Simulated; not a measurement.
Input and command of a plane-wave DFT calculation:

```yaml
crystal:
  lattice:
    - [5.04075254, 0.0, 0.0]
    - [0.0, 5.04075254, 0.0]
    - [0.0, 0.0, 8.43473297]
  atoms:
    - { symbol: Sn, position: [0.0108498, 0.0108498, 0.5] }
    - { symbol: Sn, position: [0.4891502, 0.5108498, 0.75] }
    - { symbol: Sn, position: [0.5108498, 0.4891502, 0.25] }
    - { symbol: Sn, position: [0.9891502, 0.9891502, 0.0] }
    - { symbol: F, position: [0.7334293, 0.86396667, 0.33681323] }
    - { symbol: F, position: [0.2665707, 0.13603333, 0.83681323] }
    - { symbol: F, position: [0.86396667, 0.7334293, 0.66318677] }
    - { symbol: F, position: [0.36396667, 0.7665707, 0.08681323] }
    - { symbol: F, position: [0.13603333, 0.2665707, 0.16318677] }
    - { symbol: F, position: [0.2334293, 0.63603333, 0.41318677] }
    - { symbol: F, position: [0.7665707, 0.36396667, 0.91318677] }
    - { symbol: F, position: [0.63603333, 0.2334293, 0.58681323] }
basis:
  ecutwfc: 420
kpoints:
  mp_grid: { grid: [4, 4, 2] }
hamiltonian:
  xc: pbe
scf:
  occupations: { method: gaussian, width: 0.1 }
  lower_state_search: "off"
output:
  forces: true
  stress: true
  eigenvalues: true
```

```bash
dft run input.yaml --threads 1 --pin off --max-ram 2560MiB --backend cpu --events-out ev --progress --plain --runs-dir out
```

Processor: AMD EPYC 7R43 64-Core Processor (Zen 3), 1 thread, on a host shared with other jobs.

Question: Estimate time, memory and problem size.

Answer: About 18 s on 1 thread of AMD EPYC 7R43 64-Core Processor (Zen 3), on a shared host, peak memory 0.47 GiB. It solves 68 bands at 12 k points (the mesh reduced by the symmetry that the task leaves, which can be less than the crystal's) with about 4225 plane waves, in 6 SCF iterations.
